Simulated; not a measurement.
Crystal: BePd.

```
CELL_PARAMETERS angstrom
2.81300 0.00000 0.00000
0.00000 2.81300 0.00000
0.00000 0.00000 2.81300
ATOMIC_POSITIONS crystal
Pd 0.50000 0.50000 0.50000
Be 0.00000 0.00000 0.00000
```

Base run:

| Item | Value |
| --- | --- |
| Program | unnamed code |
| Functional | PBEsol |
| Potentials or basis | all-electron LAPW, scalar-relativistic |
| Cutoff | 254 eV |
| Density cutoff | 1015 eV |
| Basis error allowed | 0.001 eV/atom |
| k mesh | 9 × 9 × 9 |
| Occupations | fermi-dirac, width 0.05 eV |
| Spin | no spin polarisation |

Its results: pressure -3.1 GPa.

The run is repeated on the same cell with these changes: functional from PBEsol to LDA. What comes out?

Pressure -8.2 GPa.

LDA binds more tightly than PBEsol, so the same cell stands under less pressure.

Not every run made on this cell is shown here.

Wall time of the runs with 2 atoms in the input: LDA band structure, 7.5 s; PBEsol band structure, 9.2 s. They ran on one thread of Arm Neoverse V1. This isn't a like-for-like benchmark. The hosts were shared, and the program was a development build.
